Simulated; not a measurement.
# SrMg2Sb2: a jump into a vacancy on the Mg sites, part 2 of 4

The task, for SrMg2Sb2: estimate the barrier for vacancy migration on the Mg sites.

DFT PBE, scalar-relativistic, plane waves, PAW.

## (5) Relaxing the state after the jump

Contents of input.yaml:

```yaml
crystal:
  lattice:
    - [-2.3733958886, 4.1108422656, -7.8786605266]
    - [-2.3733958886, 4.1108422656, 7.8786605266]
    - [9.4935835546, 0.0, 0.0]
  atoms:
    - { symbol: Sr, position: [0.0, 0.0, 0.0] }
    - { symbol: Sr, position: [0.5, 0.5, 0.0] }
    - { symbol: Sr, position: [0.0, 0.0, 0.5] }
    - { symbol: Sr, position: [0.5, 0.5, 0.5] }
    - { symbol: Mg, position: [0.5195744745, 0.1470921921, 0.1666666667] }
    - { symbol: Mg, position: [0.0195744745, 0.6470921921, 0.6666666667] }
    - { symbol: Mg, position: [0.5195744745, 0.1470921921, 0.6666666667] }
    - { symbol: Mg, position: [1.0195744745, 0.6470921921, 0.1666666667] }
    - { symbol: Mg, position: [0.4804255255, 0.8529078079, 0.3333333333] }
    - { symbol: Mg, position: [0.9804255255, 0.3529078079, 0.8333333333] }
    - { symbol: Mg, position: [0.4804255255, 0.8529078079, 0.8333333333] }
    - { symbol: Sb, position: [0.2052012007, 0.461465466, 0.1666666667] }
    - { symbol: Sb, position: [0.7052012007, 0.961465466, 0.1666666667] }
    - { symbol: Sb, position: [0.2052012007, 0.461465466, 0.6666666667] }
    - { symbol: Sb, position: [0.7052012007, 0.961465466, 0.6666666667] }
    - { symbol: Sb, position: [0.7947987993, 0.538534534, 0.3333333333] }
    - { symbol: Sb, position: [0.2947987993, 0.038534534, 0.3333333333] }
    - { symbol: Sb, position: [0.7947987993, 0.538534534, 0.8333333333] }
    - { symbol: Sb, position: [0.2947987993, 0.038534534, 0.8333333333] }
total_charge: -2
basis:
  ecutwfc: 420
kpoints:
  mp_grid: { grid: [4, 4, 4] }
hamiltonian:
  xc: pbe
scf:
  occupations: { method: gaussian, width: 0.05 }
output:
  forces: true
  stress: true
  eigenvalues: true
  write_density: true
  write_potential: true
  elf: true
  volumetric_format: npy
relax:
  adjacent_minimum: "off"
  f_tol: 0.02
  max_steps: 50
```

Run with:

```
> dft run input.yaml --threads 4 --pin off --max-ram 9216MiB --backend cpu --events-out ev --progress --plain --runs-dir out
```

The log of the run (excerpt; [...] marks lines left out):

```text
Warning: output.stress: scf.convergence.dr2_threshold = 1e-7 eV (the SCF's general default) is looser than the 1.9e-9 eV advised for a printed stress (1e-10 eV for each atom of the cell: 19). What an SCF threshold leaves in a stress goes as its square root, and in the free energy as the [...]
Warning: RAYON_NUM_THREADS=4 ignored (pool sized by the plan → 4); use --threads N
[...]
Pseudopotentials: kind: paw
Pseudopotential: Sr, paw, valence charge 10, recommended cutoff 420 eV (normal), Sr.paw
Pseudopotential: Mg, paw, valence charge 10, recommended cutoff 420 eV (normal), Mg.paw
[...]
    - { symbol: Sb, position: [0.20020184766738336, 0.4566923887954525, 0.1685185471973849] }
    - { symbol: Sb, position: [0.7118261584019325, 0.9683166995300017, 0.1685185471973849] }
    - { symbol: Sb, position: [0.2026336067306207, 0.4585846189815782, 0.661218225712199] }
    - { symbol: Sb, position: [0.7037582622947045, 0.9641671960262779, 0.6679254583209826] }
    - { symbol: Sb, position: [0.7821918707767676, 0.5524673434522526, 0.3346592142290198] }
    - { symbol: Sb, position: [0.2975531026288043, 0.03320674565428544, 0.33075984828308985] }
    - { symbol: Sb, position: [0.7992088720649437, 0.540328692356163, 0.8344019205122007] }
    - { symbol: Sb, position: [0.29407322815603765, 0.035193048447256986, 0.8344019205122009] }
```

Run time: 2.2 min. Hardware: 4 threads of an x86-64 CPU, shared host; peak memory 2.8 GiB.

Relaxation path:

```csv
step,energy from step 1 (eV/cell),largest force component (eV/Å)
1,0.0000,0.4306
2,-0.3004,0.1546
3,-0.3269,0.0375
4,-0.3279,0.0121
```

Step 1 is the start.

Axes a, b and c in the maps are those of this run's conventional cell (a, b, c = 15.757, 9.494, 11.387 Å).

Density in a lattice plane of the grid's cell (edges 15.76 and 11.39 Å, at 0.000 of the third edge), which holds Sr and Mg and Sb.

Ten even steps from '0' (0.01 e/Å³) to '9' (23.00 e/Å³):
```
000000000001000000000000
000000000000000000000000
000000000000000000000000
010002100000040002100000
920036000000810035000000
000000000000000000000000
000000000000000000000000
000000000000000000000000
000000043000600000071000
000000130006000000310000
000000000000000000000000
000000000000000000000000
010000000000000000000000
000000000001000000000000
```
Columns run along the first of these edges and rows up along the second, over one cell in 24 and 14 even steps from the bottom left corner. Atoms in the plane (fractional): Sr at (0.00, 0.01), Sr at (0.49, 0.00), Mg at (0.01, 0.65), Mg at (0.52, 0.67), Mg at (0.48, 0.32), Sb at (0.20, 0.66), Sb at (0.70, 0.67), Sb at (0.78, 0.33), Sb at (0.30, 0.33).

ELF in the same plane.

Values, 8 rows by 12 columns:
```
0.05 0.14 0.06 0.38 0.44 0.58 0.05 0.17 0.07 0.36 0.43 0.48
0.17 0.05 0.62 0.24 0.66 0.06 0.11 0.15 0.65 0.21 0.68 0.05
0.27 0.64 0.02 0.48 0.12 0.16 0.39 0.66 0.03 0.51 0.09 0.17
0.21 0.69 0.76 0.12 0.70 0.76 0.30 0.75 0.69 0.15 0.69 0.74
0.02 0.06 0.10 0.53 0.03 0.68 0.42 0.13 0.26 0.36 0.13 0.45
0.06 0.04 0.67 0.21 0.64 0.18 0.07 0.08 0.68 0.23 0.60 0.02
0.10 0.62 0.44 0.37 0.08 0.23 0.10 0.46 0.46 0.35 0.02 0.07
0.00 0.14 0.03 0.01 0.05 0.27 0.00 0.10 0.04 0.01 0.04 0.21
```
Columns run along the first of these edges and rows up along the second, over one cell in 12 and 8 even steps from the bottom left corner. Atoms in the plane (fractional): Sr at (0.00, 0.01), Sr at (0.49, 0.00), Mg at (0.01, 0.65), Mg at (0.52, 0.67), Mg at (0.48, 0.32), Sb at (0.20, 0.66), Sb at (0.70, 0.67), Sb at (0.78, 0.33), Sb at (0.30, 0.33).

Both are smooth fields of the valence electrons: close to the nuclei they are not physical.

Maxima of ELF outside the ion cores: 0.80 on the Mg–Sb line, 1.4 Å from Mg; 0.78 between the atoms, 1.5 Å from Mg; 0.77 on the Sb–Mg line, 1.4 Å from Sb.

(Continued in part 3 of 4.)
